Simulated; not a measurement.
Input and command of a calculation (plane waves; scalar-relativistic PAW potentials unless the input names others):

```yaml
crystal:
  lattice:
    - [3.1179462097, 0.0, 0.0]
    - [-1.5589731049, 2.7002206252, 0.0]
    - [0.0, 0.0, 5.0841480023]
  atoms:
    - { symbol: Ga, position: [0.3333333333, 0.6666666667, -0.0006320147] }
    - { symbol: Ga, position: [0.6666666667, 0.3333333333, 0.4993679853] }
    - { symbol: "N", position: [0.3333333333, 0.6666666667, 0.3756320147] }
    - { symbol: "N", position: [0.6666666667, 0.3333333333, 0.8756320147] }
basis:
  ecutwfc: 420
kpoints:
  mp_grid: { grid: [12, 12, 6] }
hamiltonian:
  xc: lda
scf:
  occupations: { method: fixed }
  mixing: { algorithm: broyden, beta: 1.5, ndim: 1, preconditioner: none }
  max_iter: 75
output:
  forces: true
  eigenvalues: true
  stress: true
relax:
  adjacent_minimum: "off"
  f_tol: 0.001
  max_steps: 60
  cell: { stress_tol: 0.02, p_target: 18.0 }
```

```bash
dft run input.yaml --threads 1 --pin off --max-ram 3072MiB --backend cpu --events-out ev --progress --plain --runs-dir out
```

**Question.** What is wrong with this input?

**Answer.** The program refuses it, because of mixing far too strong (scf.mixing: not typed → {"algorithm": "broyden", "beta": 1.5, "ndim": 1, "preconditioner": "none"}). Without that key it is accepted.

Abridged log:
```
Error: invalid value for `scf.mixing.beta`: must be finite and in (0, 1]; got 1.5
```